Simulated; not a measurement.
# TlBF4: Quadrupolar parameters

The cell is a computed structure from the Materials Project (it need not be an observed phase), atoms as given.

Space group Pnma (No. 62); a = 9.0730, b = 5.5394, c = 7.2535 Å.

```csv
site,Wyckoff,site symmetry,x,y,z
Tl,4c,.m.,0.6853,0.2500,0.3370
B,4c,.m.,0.0619,0.2500,0.6924
F9,8d,1,0.4234,0.5429,0.3056
F13,4c,.m.,0.1752,0.2500,0.5603
F17,4c,.m.,0.9230,0.2500,0.6092
```

One atom of each set is listed.

Computed with an electronic-structure code: DFT, r2SCAN, plane waves and PAW, scalar-relativistic, 500 eV cutoff, Γ-centred 3×5×4 k-points, Fermi–Dirac smearing 0.02 eV.

Conventions: |V_zz| ≥ |V_yy| ≥ |V_xx|, η = (V_xx − V_yy)/V_zz, C_Q = eQV_zz/h. ν_Q = 3|C_Q|/[2I(2I − 1)].

B-10: I = 3, Q = 84.59 mb. Quadrupole moments are those of Pyykkö's year-2017 table.

Q: Give the quadrupolar parameters of the distinct sites.

A: 

| site | atoms | first shell | C_Q (MHz) | η | ν_Q (MHz) |
| --- | --- | --- | --- | --- | --- |
| B | 4 | 4 F at 1.40–1.42 Å | -0.335 | 0.69 | 0.033 |

Tl, F have no stable isotope with a ground-state quadrupole moment in the table, so these sites are left out.

Hardware: 1 thread of Arm Neoverse V1 (aarch64; 8 cores open to the job, memory cap 3.0 GiB, no GPU), a shared host with a load of 0.4 a core. Wall time 2.9 min, CPU time 2.9 min, peak memory 1.6 GiB.
